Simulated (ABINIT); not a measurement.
# TiMo in ABINIT: convergence with cutoff

Input of the first run (cutoff 6 Ha); the others differ in this setting and in those tied to it:

File run.abi:

```
# Pseudopotentials
pp_dirpath "./"
pseudos "Mo.GGA_PBE-JTH.xml, Ti.GGA_PBE-JTH.xml"

# Structure
acell 3*1.0
rprim
     3.0114146399    -4.4605527150     0.0000000000
     3.0114146399     4.4605527150     0.0000000000
     0.0000000000     0.0000000000     8.0326994735
ntypat 2
znucl 42 22
natom 2
typat 1 2
xcart
     0.0398319814    -0.0161159770     0.0452321307
     2.9884074320    -0.0405910297     4.0073450806
chkprim 0
chksymtnons 0
tolsym 1.0e-6

# Plane-wave basis
ecut 6.0
pawecutdg 46.0
pawxcdev 0

# k points
kptopt 1
ngkpt 10 10 6
nshiftk 1
shiftk 0.0 0.0 0.0

# Exchange and correlation
ixc -106131

# Bands and occupations
nband 17
occopt 4
tsmear 0.1 eV

# SCF cycle
nstep 100
tolvrs 1.0e-9

# Output
iomode 3
prtwf 0
prtden 0
prteig 0
prtebands 0
```

Potentials or basis: JTH PAW PBE v2.0.

Run with:

```sh
$ abinit run.abi > log 2>&1
```

The cell isn't the ideal one: atoms moved at random, drawn with an rms of 0.05 Å.

The cell comes from a database or a generator and needn't be the stable form of this composition.

Hardware: 1 thread of Arm Neoverse V2 (shared host).

```
 cutoff  energy less the tightest run (meV/atom)  largest force (eV/Å)  SCF cycles  CPU time (s)  peak memory (GiB)
   6 Ha                                  6013.58                 0.226          13            25               0.12
 7.5 Ha                                  1174.99                 0.172          12            33               0.13
   9 Ha                                   218.76                 0.257          13            44               0.14
10.5 Ha                                    46.26                 0.245          13            47               0.15
  13 Ha                                     4.27                 0.245          13            72               0.17
  15 Ha                                     1.93                 0.245          14            92               0.19
  17 Ha                                     1.69                 0.245          14           100               0.21
  20 Ha                                     1.55                 0.245          14           160               0.25
  24 Ha                                     0.00                 0.245          16           200                0.3
```

Against the tightest run, the largest force stays within 0.005 eV/Å from 10.5 Ha on. Not settled before the last step: the energy (to 1 meV/atom). The tightest run that finished is the yardstick and may itself not be fully converged.

Caveat, for the tightest run too: the PAW data sets were made with another functional, which shifts forces and pressure a little.
